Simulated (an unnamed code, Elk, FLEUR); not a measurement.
BaF2: programs and potentials compared

```
Ba F
1.0
     4.45539    0.00000    0.00000
    -2.22770    3.85848    0.00000
     0.00000    0.00000    6.21667
Ba F
2 4
Direct
  0.66667 0.33333 0.75000
  0.33333 0.66667 0.25000
  0.33333 0.66667 0.75000
  0.66667 0.33333 0.25000
  0.00000 0.00000 0.00000
  0.00000 0.00000 0.50000
```

The cell comes from a database or a generator and needn't be the stable form of this composition.

Alike in all runs: task band structure; functional PBEsol; k mesh 7 × 7 × 5; occupations fermi-dirac, width 0.05 eV; no spin polarisation; no spin-orbit coupling. Gaps are the smaller of the mesh's and the band path's.

```tsv
program and potentials	plane-wave cutoff (eV)	notes	band gap (eV)
unnamed code, all-electron LAPW, scalar-relativistic	-	-	5.80
Elk, all-electron APW+lo	-	-	5.81
FLEUR, all-electron, FLAPW	-	-	?
```

Question: Estimate from the other rows what the run with FLEUR, all-electron, FLAPW gave.

Answer: Band gap 5.79 eV. The other rows, which needn't bracket it: band gap 5.80 to 5.81.

The unnamed code was a development build.
